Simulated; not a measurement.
ZrRu (Pm-3m), elastic constants by finite strains: input and output

Level of theory: LDA, PAW on the program's default frozen-core files (fitted under PBE), scalar-relativistic.

Cell and atoms were relaxed beforehand by PAW with this functional.

Command line:

```sh
dft run input.yaml --threads 1 --pin off --max-ram 2560MiB --backend cpu --events-out ev --progress --plain --runs-dir out
```

input.yaml:

```yaml
crystal:
  lattice:
    - [3.20871717168, 0.0, 0.0]
    - [0.0, 3.20871717168, 0.0]
    - [0.0, 0.0, 3.20871717168]
  atoms:
    - { symbol: Zr, position: [0.5, 0.5, 0.5] }
    - { symbol: Ru, position: [0.0, 0.0, 0.0] }
kpoints:
  mp_grid: { grid: [14, 14, 14] }
scf:
  occupations: { method: fermi_dirac, width: 0.1 }
hamiltonian:
  xc: lda
  pseudopotentials: { kind: paw }
elastic:
  mode: relaxed_ion
  stencil: four_point
  amplitude: 0.005
```

Output:

```
Warning: RAYON_NUM_THREADS=1 ignored (pool sized by the plan → 1); use --threads N
Engine: dft, aarch64-unknown-linux-gnu
Pseudopotentials: kind: paw
Pseudopotential: Zr, paw, valence charge 12, recommended cutoff 420 eV (normal), Zr.paw
Pseudopotential: Ru, paw, valence charge 16, recommended cutoff 420 eV (normal), Ru.paw
Functional definition: SPW92
  exchange = slater_x
  correlation = pw_c
Crystal: 2 atoms, lattice volume = 33.037 Å³
Basis set: ecut = 420 eV, 619 PW (Γ)
Bands: 18, of which v1, the nominal top of the filled ones, is band 14 counted from 1 (13 counted from 0)
Symmetry: 48 space group operations
Space group: Pm-3m (ITA 221), of the structure as read, at distance tolerance 3.2e-5 Å
k-points: 120 of 2744
Non-local potential: Zr, projectors of the file, l = 0: 3, l = 1: 2, l = 2: 2, l = 3: 2
Non-local potential: Ru, projectors of the file, l = 0: 3, l = 1: 2, l = 2: 2, l = 3: 1
PAW form: soft (Blöchl's): semilocal exchange-correlation on the pseudo side does not see the compensation charge
PAW frozen core: Zr, regenerated for the run's functional, and the local potential with it (the file was generated under x = pbe(κ = 0.804, μ = 0.2195149727645171), c = pbe(β = 0.06672455060314922))
PAW frozen core: Ru, regenerated for the run's functional, and the local potential with it (the file was generated under x = pbe(κ = 0.804, μ = 0.2195149727645171), c = pbe(β = 0.06672455060314922))
PAW one-centre angular grid: Zr, 590 points (default); XC on 64 Gauss nodes
PAW one-centre angular grid: Ru, 590 points (default); XC on 64 Gauss nodes
Initial density: superposition of atomic densities (neutral atoms: chi_scale 0, normalization atom), corrected by the library's trained network
Initial wavefunctions: pseudopotential atomic-orbital guess
Functional: x = slater, c = lda
SCF iter   1: F=—  HF=-9837.053141 eV  |F-HF|=—  |Δ(HF+E_count)|=         —  Δρ=6.52e-3  dr2=8.60e-3  ethr=1.77e-3  ⟨swp⟩=4.9  Hψ=8777  notcnv=0
preconditioner: auto → none  [metal: Δε(μ)=0.097 eV  Ē_g=12.906 eV  σ=0.100 eV  W_gap=0.24  n_scr=6 (ndim 8)  ℏωp=27.4 eV  f_vac=0.000  D(μ)=0.64/eV (n_scr^D=0)  sad-step TF]
SCF iter   2: F=—  HF=-9837.053213 eV  |F-HF|=—  |Δ(HF+E_count)|=   7.28e-5  Δρ=3.74e-3  dr2=3.35e-3  ethr=3.07e-5  ⟨swp⟩=1.9  Hψ=3332  notcnv=0
SCF iter   3: F=—  HF=-9837.052925 eV  |F-HF|=—  |Δ(HF+E_count)|=   2.88e-4  Δρ=4.32e-4  dr2=4.70e-5  ethr=1.20e-5  ⟨swp⟩=2.0  Hψ=2626  notcnv=0
SCF iter   4: F=—  HF=-9837.052919 eV  |F-HF|=—  |Δ(HF+E_count)|=   5.75e-6  Δρ=1.39e-4  dr2=5.15e-6  ethr=1.68e-7  ⟨swp⟩=2.0  Hψ=3846  notcnv=0
SCF iter   5: F=—  HF=-9837.052919 eV  |F-HF|=—  |Δ(HF+E_count)|=   7.27e-7  Δρ=5.47e-5  dr2=8.45e-7  ethr=1.84e-8  ⟨swp⟩=2.0  Hψ=3264  notcnv=0
SCF iter   6: F=—  HF=-9837.052918 eV  |F-HF|=—  |Δ(HF+E_count)|=   2.57e-7  Δρ=1.11e-5  dr2=3.18e-8  ethr=3.02e-9  ⟨swp⟩=2.2  Hψ=3013  notcnv=0
SCF iter   7: F=—  HF=-9837.052918 eV  |F-HF|=—  |Δ(HF+E_count)|=   1.16e-8  Δρ=2.15e-6  dr2=5.74e-10  ethr=1.14e-10  ⟨swp⟩=2.9  Hψ=3922  notcnv=0
SCF iter   8: F=—  HF=-9837.052918 eV  |F-HF|=—  |Δ(HF+E_count)|=  1.96e-10  Δρ=1.63e-7  dr2=4.58e-12  ethr=2.05e-12  ⟨swp⟩=2.3  Hψ=3744  notcnv=0
[... 73 lines left out ...]
SCF iter   2: F=—  HF=-9837.052745 eV  |F-HF|=—  |Δ(HF+E_count)|=   1.13e-9  Δρ=1.61e-6  dr2=1.87e-11  ethr=2.75e-13 (applied; sched 1.00e-12)  ⟨swp⟩=1.0  Hψ=11859  notcnv=0
SCF iter   3: F=-9837.052745 eV  HF=-9837.052745 eV  |F-HF|=1.82e-12  |Δ(HF+E_count)|=  3.77e-10  Δρ=2.82e-8  dr2=6.71e-14  ethr=1.00e-12  ⟨swp⟩=3.1  Hψ=31147  notcnv=0
SCF 9 converged in 3 iterations: F = -9837.052745 eV  dr2 = 6.71e-14
SCF converged after 9 iterations
Free energy (F): -9837.052918 eV
Harris-Foulkes:  -9837.052918 eV  (|F-HF|=0.00e0)
Internal energy: -9837.030755 eV  (E = F + TS)
E sigma→0 (E₀):  -9837.041836 eV
Entropy (-TS):   -0.022164 eV (-11.082 meV/atom)
Fermi energy:    19.520462 eV
--- Per-component energies (eV) ---
  E_band       = -145.422544
  E_kinetic    = 854.248895
  E_local      = -1997.824967  (includes V_loc(G=0)·N_el)
  E_nonlocal   = 433.043955
  E_hartree    = 653.549100
  E_xc         = -352.168321
  E_vxc        = -432.314525  (∫ρ·V_xc dr)
  E_paw        = -6191.280251  (= ΣΔE_a)
  E_vpaw       = -309.673903  (= ΣTr[D̂ρ^β])
  E_aug_tail   = -0.000205  (compensation charges beyond the density's cutoff)
  E_ewald      = -3237.541046
  E_core_change = 0.942086  (= ΣΔE_core)
  E_smearing   = -0.022164  (= −TS)
  E_closure    = -0.000000  (closes the sum)
  Σ components = -9837.052918   (vs F -9837.052918, Δ=0.00e0)
--- Forces (eV/Å), atoms counted from 1 ---
  atom   1  Zr     0.00000000    -0.00000000    -0.00000000
  atom   2  Ru    -0.00000000     0.00000000     0.00000000
  max |Σ_I F_I| component: 3.46e-29 eV/Å
--- Stress (GPa, compression-positive) ---
       -0.031074       0.000000       0.000000
        0.000000      -0.031074       0.000000
        0.000000       0.000000      -0.031074
  P = ⅓ Tr σ = -0.0311 GPa (-0.311 kbar)
--- Elastic constants: 2 strain directions × 4 members + reference (group order 48) ---
  dense FFT box of the reference and of every strained cell: 24×24×24
  strains applied: 11, 23; error gains: componentwise 1.00 (the most a stress slope's error grows in a printed constant), spectral 1.73 (1 for all six strains in a standard setting)
  C = ∂σ_k/∂η_j (tension-positive GPa; Voigt order 11 22 33 23 13 12):
       366.789    130.835    130.835     -0.000     -0.000     -0.000
       130.835    366.789    130.835     -0.000     -0.000     -0.000
       130.835    130.835    366.789     -0.000     -0.000     -0.000
        -0.000     -0.000     -0.000     67.413      0.000      0.000
         0.000      0.000     -0.000      0.000     67.413      0.000
         0.000     -0.000      0.000      0.000      0.000     67.413
  reference stress σ⁰ (GPa):      0.031      0.031      0.031     -0.000     -0.000     -0.000
  C* (energy form; C + prestress term) asymmetry max|C*_kj − C*_jk| = 5.684e-14 GPa — a small one proves nothing (zero by symmetry where the batch's group is 432, −43m or m−3m); a large one is finite-difference/SCF noise where ...
  moduli (Voigt/Reuss/Hill, GPa): K = 209.49/209.49/209.49   G = 87.64/81.36/84.50   E = 223.46   ν = 0.322
  mechanically stable: yes (min eigenvalue of sym C = 67.41 GPa)
  strain η (Voigt 11):  stress-route row diagonal C_11 = 366.79 GPa, energy-path curvature d²(F+E_count+ΔE)/dδ²/Ω₀ = 366.82 GPa
    cells at ±δ against ±2δ: C21 130.89 and 131.05 GPa, apart by 0.04 % of the column's largest entry
         δ    σ_11 (GPa)             F (eV)   n_scf  n_hpsi   n_pw
    -1.000e-2      -3.7560       -9837.0491218       9  104443    656   relax 0 steps, max|allowed force component| 5.32e-30 eV/Å
    -5.000e-3      -1.8330       -9837.0519960       4   79284    660   relax 0 steps, max|allowed force component| 1.38e-30 eV/Å
     5.000e-3       1.8345       -9837.0519523       4   78645    672   relax 0 steps, max|allowed force component| 2.37e-30 eV/Å
     1.000e-2       3.5767       -9837.0491576       6   82303    672   relax 0 steps, max|allowed force component| 1.77e-30 eV/Å
  strain η (Voigt 23):  stress-route row diagonal C_44 = 67.41 GPa, energy-path curvature d²(F+E_count+ΔE)/dδ²/Ω₀ = 67.40 GPa
    cells at ±δ against ±2δ: C44 67.43 and 67.47 GPa, apart by 0.07 % of the column's largest entry
         δ    σ_23 (GPa)             F (eV)   n_scf  n_hpsi   n_pw
    -1.000e-2      -0.6747       -9837.0522242       7  145009    663   relax 0 steps, max|allowed force component| 3.94e-31 eV/Å
    -5.000e-3      -0.3371       -9837.0527454       3  111843    661   relax 0 steps, max|allowed force component| 7.10e-30 eV/Å
     5.000e-3       0.3371       -9837.0527454       3  112316    661   relax 0 steps, max|allowed force component| 1.42e-29 eV/Å
     1.000e-2       0.6747       -9837.0522242       6  125931    663   relax 0 steps, max|allowed force component| 3.16e-30 eV/Å
```

The calculation finished and met its thresholds.

Strained cells:

Elastic constants of a crystal by Kohn-Sham DFT: slopes of the stress over finite engineering strains of the given cell, Voigt indices, Cartesian axes as in the input; stress of each strained cell less that at rest, tension positive.

```
strain component  strain  stress xx (GPa)  stress yy (GPa)  stress zz (GPa)  stress yz (GPa)  stress xz (GPa)  stress xy (GPa)  relaxation steps
              xx   -0.01           -3.787            -1.34            -1.34                0                0                0                 0
              xx  -0.005           -1.864          -0.6618          -0.6618                0                0                0                 0
              xx   0.005            1.803           0.6471           0.6471                0                0                0                 0
              xx    0.01            3.546            1.281            1.281                0                0                0                 0
              yz   -0.01          -0.0186          -0.0135          -0.0135          -0.6747                0                0                 0
              yz  -0.005          -0.0047          -0.0034          -0.0034          -0.3371                0                0                 0
              yz   0.005          -0.0047          -0.0034          -0.0034           0.3371                0                0                 0
              yz    0.01          -0.0186          -0.0135          -0.0135           0.6747                0                0                 0
```

### Elastic constants

```
Pressure at rest         : -0.031 GPa
Least elastic eigenvalue : 67.41 GPa
Elastically stable       : yes
```

```csv
index,elastic (GPa)
11,366.8
12,130.8
44,67.41
```

Elastic moduli:

Hill averages of a grain aggregate, Debye temperature from the mean sound speed over directions.

```
Bulk modulus                     : 209.5 GPa
Shear modulus                    : 84.5 GPa
Young modulus                    : 223.5 GPa
Poisson ratio                    : 0.3222
Bulk over shear modulus          : 2.479
Elastic anisotropy index         : 0.3858
Least young modulus              : 182.6 GPa
Largest young modulus            : 298 GPa
Longitudinal sound speed         : 5773 m/s
Transverse sound speed           : 2957 m/s
Elastic debye temperature        : 384.7 K
Linear compressibility (x, y, z) : 1.591, 1.591, 1.591 1/TPa
Zener ratio                      : 0.5714
Cauchy pressure                  : 63.42 GPa
```

Keep in mind: frozen-core PAW files fitted under PBE, their cores solved anew for the functional of the run; responses of metals move with mesh and smearing; the softest shear constant rests on one k mesh, and a soft shear can herald a distortion on cooling.

It took 92 s on 1 thread of Arm Neoverse V2, on a shared host, peak memory 0.52 GiB.
